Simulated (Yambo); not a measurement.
# AlP (F-43m) in Yambo: notebook

Aim: see how the results for AlP move with the level of theory and the settings. Levels: LDA, PBEsol. Tasks: G0W0 quasiparticle levels, Hartree-Fock levels, optical spectrum.

Everything below comes from runs of Yambo 5.3.0. Logs are shortened: lines on timing, memory, paths and dates and some standing lists are left out, and cuts for length are marked.

**What was measured.**

A printed reference work, data compilation reports, for a bulk crystal of AlP at 4.2 K: band gap 2.505 eV (indirect).

The runs below are set against these values where they give the same quantity.

## (1) The crystal as given

Symmetry: F-43m, No. 216, cubic system. The conventional cell has a = 5.451 Å, b = 5.451 Å, c = 5.451 Å, α = 90.00°, β = 90.00°, γ = 90.00°. Around P (site symmetry -43m) lie 4 Al at 2.36 Å. Al (site symmetry -43m) has 4 P at 2.36 Å as nearest neighbours.

## (2) G0W0 quasiparticle levels, LDA

g0w00.in

```
gw0
dyson
el_el_corr
rim_cut
HF_and_locXC
ppa
em1d
RandQpts= 1000000
RandGvec= 50 RL
EXXRLvcs= 48 Ry
VXCRLvcs= 48 Ry
Chimod= "HARTREE"
% BndsRnXp
 1 | 154 |
%
NGsBlkXp= 8 Ry
% LongDrXp
 1 | 1 | 1 |
%
PPAPntXp= 27.21138 eV
% GbndRnge
 1 | 154 |
%
GTermKind= "BG"
DysSolver= "n"
ExtendOut
% QPkrange
 1 | 1 | 4 | 5 |
 13 | 13 | 4 | 5 |
%
```

scf.in

```
&CONTROL
  calculation = 'scf'
  prefix = 'pwscf'
  outdir = './tmp'
  pseudo_dir = './pseudo'
/
&SYSTEM
  ibrav = 0
  nat = 2
  ntyp = 2
  ecutwfc = 48
  nbnd = 9
  occupations = 'smearing'
  smearing = 'fd'
  degauss = 0.00367493
  force_symmorphic = .true.
/
&ELECTRONS
  conv_thr = 4d-10
  electron_maxstep = 120
  mixing_beta = 0.5
/
ATOMIC_SPECIES
P     30.9738 P.upf
Al    26.9815 Al.upf
CELL_PARAMETERS bohr
   0.0000000000    5.1504485527    5.1504485527
   5.1504485527    0.0000000000    5.1504485527
   5.1504485527    5.1504485527    0.0000000000
ATOMIC_POSITIONS bohr
P      7.7256728290    7.7256728290    7.7256728290
Al     0.0000000000    0.0000000000    0.0000000000
K_POINTS automatic
8 8 8 0 0 0
```

nscf.in

```
&CONTROL
  calculation = 'nscf'
  prefix = 'pwscf'
  outdir = './tmp'
  pseudo_dir = './pseudo'
/
&SYSTEM
  ibrav = 0
  nat = 2
  ntyp = 2
  ecutwfc = 48
  nbnd = 154
  occupations = 'fixed'
  force_symmorphic = .true.
/
&ELECTRONS
  conv_thr = 1d-08
  diago_full_acc = .true.
  diago_thr_init = 1d-06
/
ATOMIC_SPECIES
P     30.9738 P.upf
Al    26.9815 Al.upf
CELL_PARAMETERS bohr
   0.0000000000    5.1504485527    5.1504485527
   5.1504485527    0.0000000000    5.1504485527
   5.1504485527    5.1504485527    0.0000000000
ATOMIC_POSITIONS bohr
P      7.7256728290    7.7256728290    7.7256728290
Al     0.0000000000    0.0000000000    0.0000000000
K_POINTS automatic
6 6 6 0 0 0
```

Potentials or basis: PseudoDojo 0.4.1 SR LDA standard.

Started as:

```
OMP_NUM_THREADS=1 pw.x -in scf.in > scf.out
OMP_NUM_THREADS=1 pw.x -in nscf.in > nscf.out
cd tmp/pwscf.save; p2y; mv SAVE ../..; cd ../..
OMP_NUM_THREADS=1 yambo
OMP_NUM_THREADS=1 yambo -F g0w00.in -J g0w00 -C g0w00_out
```

Yambo's report:

```text
[... sections 02.01 to 02.04 as in the set-up run ...]

  [02.05] Energies & Occupations
  ==============================

  [X] === General ===
  [X] Electronic Temperature                        :  0.000000  0.000000 [eV K]
  [X] Bosonic    Temperature                        :  0.000000  0.000000 [eV K]
  [X] Finite Temperature mode                       : no
  [X] El. density                                   :  0.19757E+24 [cm-3]
  [X] Fermi Level                                   :  4.885257 [eV]

  [X] === Gaps and Widths ===
  [X] Conduction Band Min                           :  1.444978 [eV]
  [X] Valence Band Max                              :  0.000000 [eV]
  [X] Filled Bands                                  :   4
  [X] Empty Bands                                   :    5  154
  [X] Direct Gap                                    :  3.131369 [eV]
  [X] Direct Gap localized at k                     :  1
  [X] Indirect Gap                                  :  1.444978 [eV]
  [X] Indirect Gap between kpts                     :   1  13
  [X] Last valence band width                       :  2.714808 [eV]
  [X] 1st conduction band width                     :  2.796271 [eV]

 [03] Transferred momenta grid and indexing
 ==========================================

 IBZ Q-points                                      :  16
 BZ  Q-points                                      :  216

 K/Q-points units:
 rlu = crystal or reduced units; cc = cartesian coordinates; iku = interal k-units

 Q [ 1]         [rlu]:  0.000000  0.000000  0.000000
 Q [ 2]         [rlu]:  0.73490E-19  0.73490E-19  0.16667
 Q [ 3]         [rlu]:  0.14698E-18  0.14698E-18  0.33333
 Q [ 4]         [rlu]: -0.12730E-16 -0.12730E-16 -0.50000
 Q [ 5]         [rlu]:  0.26707E-17  0.16667      0.16667
 Q [ 6]         [rlu]: -0.49303E-17  0.16667      0.33333
 Q [ 7]         [rlu]: -0.32612E-16  0.16667      0.50000
 Q [ 8]         [rlu]: -0.12730E-16  0.16667     -0.33333
 Q [ 9]         [rlu]: -0.14698E-18  0.16667     -0.16667
 Q [10]         [rlu]:  0.53413E-17  0.33333      0.33333
 Q [11]         [rlu]:  0.25754E-17  0.33333      0.50000
 Q [12]         [rlu]: -0.10302E-16  0.33333     -0.33333
 Q [13]         [rlu]: -0.80120E-17 -0.50000     -0.50000
 Q [14]         [rlu]:  0.166667  0.333333  0.500000
 Q [15]         [rlu]:  0.166667  0.333333 -0.333333
 Q [16]         [rlu]:  0.166667 -0.500000 -0.333333

 [04] Coloumb potential Random Integration (RIM)
 ===============================================

  [04.01] RIM initialization
  ==========================

  * Diagonal components only detected *

  8 x (sBL volume)        :  0.033621 [a.u.]
  sBZ random points       :  1000000
  Points outside the sBZ  :   7996195
  RL volume               :  0.907767 [a.u.]
  Integrated volume       :  0.908199 [a.u.]

  [04.02] RIM integrals
  =====================

  Gamma point sphere radius             :  0.058545 [a.u.]
  Points outside the sphere             :   799659
  [Int_sBZ(q=0) 1/q^2]*(Vol_sBZ)^(-1/3) =:  7.764404
                                 should be <:  7.795600
  [WR./g0w00//ndb.RIM]------------------------------------------------------------
   Brillouin Zone Q/K grids (IBZ/BZ)                :   16  216   16  216
   Coulomb cutoff potential                         : none
   Coulombian RL components                         :   51
   Coulombian diagonal components                   : yes
   RIM random points                                :  1000000
   RIM  RL volume             [a.u.]                :  0.908199
   Real RL volume             [a.u.]                :  0.907767
   Eps^-1 reference component                       : 0
   Eps^-1 components                                :  0.000000  0.000000  0.000000
   RIM anysotropy factor                            :  0.000000

  Summary of Coulomb integrals for non-metallic bands |Q|[au] RIM/Bare

  Q [1] 0.100000E-4 0.995998 * Q [2] 0.176082 1.064955
  Q [5] 0.203322 1.063898 * Q [9] 0.287540 1.026684
  Q [6] 0.337171 1.019411 * Q [3] 0.352163 1.016875
  Q [10] 0.406643 1.013693 * Q [8] 0.443129 1.011233
  Q [14] 0.454641 1.010526 * Q [7] 0.498034 1.008771
  Q [11] 0.528245 1.008024 * Q [4] 0.528245 1.007943
  Q [12] 0.575080 1.006889 * Q [15] 0.601433 1.006278
  Q [13] 0.609965 1.006111 * Q [16] 0.642959 1.005434

 [05] Dipoles
 ============

  [05.01] Setup: observables and procedures
  =========================================

[... 46 lines left out ...]
 [X-CG] R(p) Tot o/o(of R):    7379  129600     100
 [WR./g0w00//ndb.pp_fragment_1]--------------------------------------------------
  PPA Im  energy                                   :  27.21138 eV
 [X-CG] R(p) Tot o/o(of R):   25741  129600     100
 [WR./g0w00//ndb.pp_fragment_2]--------------------------------------------------
  PPA Im  energy                                   :  27.21138 eV
 [X-CG] R(p) Tot o/o(of R):   24702  129600     100
 [X-CG] R(p) Tot o/o(of R):   14319  129600     100
 [X-CG] R(p) Tot o/o(of R):   22656  129600     100
 [X-CG] R(p) Tot o/o(of R):   38653  129600     100
 [X-CG] R(p) Tot o/o(of R):   36233  129600     100
 [X-CG] R(p) Tot o/o(of R):   34469  129600     100
 [X-CG] R(p) Tot o/o(of R):   31740  129600     100
 [X-CG] R(p) Tot o/o(of R):   22141  129600     100
 [X-CG] R(p) Tot o/o(of R):   36158  129600     100
 [X-CG] R(p) Tot o/o(of R):   30105  129600     100
 [X-CG] R(p) Tot o/o(of R):   13877  129600     100
 [X-CG] R(p) Tot o/o(of R):   38689  129600     100
 [X-CG] R(p) Tot o/o(of R):   37776  129600     100
 [X-CG] R(p) Tot o/o(of R):   30808  129600     100

 [07] Local Exchange-Correlation + Non-Local Fock
 ================================================

 [VXC] Plane waves :  1591
 [EXS] Plane waves :  1591

 QP @ state[ 1 ] K range:  1  1
 QP @ state[ 1 ] b range:   4   5
 QP @ state[ 2 ] K range:  13  13
 QP @ state[ 2 ] b range:   4   5

 [xc] Functional : Slater exchange(X)+Perdew & Wang(C)
 [xc] LIBXC used to calculate xc functional
  PP Number of Atomic Species                      :  2
  NLCC RL compoments                               :  12339
  PP Number of Atomic Species                      :  2
  NLCC RL compoments                               :  12339
 [WR./g0w00//ndb.HF_and_locXC]---------------------------------------------------
  Brillouin Zone Q/K grids (IBZ/BZ)                :   16  216   16  216
  RL vectors                                       :  2085 [WF]
  Fragmentation                                    : no
  Electronic Temperature                           :  0.000000 [K]
  Bosonic    Temperature                           :  0.000000 [K]
  Green`s function   wavefunctions                 : Slater exchange(X)+Perdew & Wang(C)
  Total number of QP states                        :   4
  Exchange RL vectors                              :  1591
  Exchange summation bands                         :   4
  RIM RL components                                :   51
  RIM random points                                :  1000000

 [xc] E_xc :  -2.484198 [Ha]
      E_xc :  -4.968396 [Ry]

  Local XC kind (lXC) : Slater exchange(X)+Perdew & Wang(C)
  Non-Local XC kind (nlXC) : Hartree-Fock

  Corrections @ K [1] :  [eV]
 <4|nlXC|4> = -13.95762 -0.17542E-16 <4|lXC|4> = -11.80855  0.000000
 <5|nlXC|5> = -5.812183 -0.50669E-17 <5|lXC|5> = -10.18422  0.000000

  Corrections @ K [13] :  [eV]
 <4|nlXC|4> = -13.94034  0.11211E-16 <4|lXC|4> = -10.92754 -0.18882E-15
 <5|nlXC|5> = -4.710740  0.48088E-18 <5|lXC|5> = -8.494047 -0.17702E-16

 [08] Dyson equation: Newton solver
 ==================================

 [WARNING] Response block size in GW reduced to 137     RL (4464    mHa)

  [08.01] G0W0 (W PPA)
  ====================

  [  GW  ] Bands range     :    1  154
  [GW/PPA] G damping       :  0.100000 [eV]

  QP @ state[ 1 ] K range:  1  1
  QP @ state[ 1 ] b range:   4   5
  QP @ state[ 2 ] K range:  13  13
  QP @ state[ 2 ] b range:   4   5
[... 51 lines left out ...]
   :: Time ordering fails/rest    :  0.500443
   :: Mean rel dev of PP cond     :  0.218974
   Current Q-pt index             :  14
   :: PP condition fails/total    :  0.220896
   :: Time ordering fails/rest    :  0.500650
   :: Mean rel dev of PP cond     :  0.220897
   Current Q-pt index             :  15
   :: PP condition fails/total    :  0.221003
   :: Time ordering fails/rest    :  0.499966
   :: Mean rel dev of PP cond     :  0.221005
   Current Q-pt index             :  16
   :: PP condition fails/total    :  0.217913
   :: Time ordering fails/rest    :  0.500443
   :: Mean rel dev of PP cond     :  0.217915

  [08.02] QP properties and I/O
  =============================

  Legend (energies in eV)
  - B  : Band       - Eo  : bare energy
  - E  : QP energy  - Z   : Renormalization factor
  - So : Sc(Eo)     - S   : Sc(E)
  - dSp: Sc derivative precision

  - lXC: Local XC (Slater exchange(X)+Perdew & Wang(C))
  -nlXC: non-Local XC (Hartree-Fock)

  QP [eV] @ K [1] (iku):  0.000000  0.000000  0.000000
   B=4 Eo=  0.00 E= -0.88 E-Eo= -0.88 Re(Z)=0.77 Im(Z)=-0.163819E-2 nlXC= -13.9576 lXC= -11.8086 So=  1.00255
   B=5 Eo=  3.13 E=  3.23 E-Eo=  0.10 Re(Z)=0.78 Im(Z)=-0.158300E-2 nlXC= -5.81218 lXC= -10.1842 So= -4.24111

  QP [eV] @ K [13] (iku): -0.500000  0.000000  0.000000
   B=4 Eo= -2.13 E= -3.07 E-Eo= -0.94 Re(Z)=0.76 Im(Z)=-0.183696E-2 nlXC= -13.9403 lXC= -10.9275 So=  1.76982
   B=5 Eo=  1.44 E=  1.54 E-Eo=  0.10 Re(Z)=0.80 Im(Z)=-0.154769E-2 nlXC= -4.71074 lXC= -8.49405 So= -3.66083

  [WR./g0w00//ndb.QP]-------------------------------------------------------------
   Lattice constants                                :  5.150449  5.150449  5.150449
   Coulomb cutoff potential                         : none
   Electronic Temperature                           :  0.000000 [K]
   Bosonic    Temperature                           :  0.000000 [K]
   Green`s function   energies                      : Slater exchange(X)+Perdew & Wang(C)
   wavefunctions                                    : Slater exchange(X)+Perdew & Wang(C)
   PPA    diel. fun.  energies                      : Slater exchange(X)+Perdew & Wang(C)
   wavefunctions                                    : Slater exchange(X)+Perdew & Wang(C)
   QP tot states                                    :   4
   GW solver                                        : Newton
   GW approximation                                 : PPA
   PPA imaginary Energy                             :  27.21138 ev
   RIM G`s                                          :   51
   RIM random pts                                   :  1000000
   dS/dw steps                                      :  2
   dS/dw step                                       :  0.100000 ev
   X G`s                                            :  137 used
   X G`s                                            :  137 disk
   X bands                                          :    1  154
   X poles                                          :  100.0000 o/o
   X e/h E range                                    : -1.000000 -1.000000 ev
   X Hxc Kernel                                     : HARTREE
   X BZ energy Double Grid                          : no
   X Optical Averaged directions                    : none
   Sc/G bands                                       :    1  154
   Sc/G damping                                     :  0.100000 ev
   Sc bands terminator                              : yes
   Sc terminator kind                               : BG
   Sc Terminator pole                               :  40.81708
   Sx RL components                                 :  1591

   QP @ state[ 1 ] K range                          :  1  1
   QP @ state[ 1 ] b range                          :   4   5
   QP @ state[ 2 ] K range                          :  13  13
   QP @ state[ 2 ] b range                          :   4   5
   GF energies kind                                 : Slater exchange(X)+Perdew & Wang(C)
   GF WF`s kind                                     : Slater exchange(X)+Perdew & Wang(C)
   Xs energies kind                                 : Slater exchange(X)+Perdew & Wang(C)
   Xs WF`s kind                                     : Slater exchange(X)+Perdew & Wang(C)
```

It took 12 min on 1 thread of AMD EPYC 7R43 (Zen 3), shared host; peak memory 0.45 GiB.

What came out:

```
Band gap on the k mesh, mean-field level          : 1.44 eV, indirect (least direct gap 3.13 eV)
Quasiparticle gap                                 : 2.43 eV
Least direct quasiparticle gap                    : 4.12 eV
Quasiparticle gap at Γ                            : 4.12 eV
Band gap of the same states before the correction : 1.44 eV
```

Quasiparticle terms (eV):
```tsv
k point	band	Kohn-Sham level	Vxc	Σx	Σc	Z	result
(0.000, 0.000, 0.000)	4	0.00	-11.81	-13.96	1.00	0.77	-0.88
(0.000, 0.000, 0.000)	5	3.13	-10.18	-5.81	-4.24	0.78	3.23
(0.000, -0.500, -0.500)	4	-2.13	-10.93	-13.94	1.77	0.76	-3.07
(0.000, -0.500, -0.500)	5	1.44	-8.49	-4.71	-3.66	0.80	1.54
```

Caveat: this version prints the column dSc/dw multiplied by 27.2; the terminator is approximate in this version, by hundredths of an eV.

(Continued in part 2 of 3.)
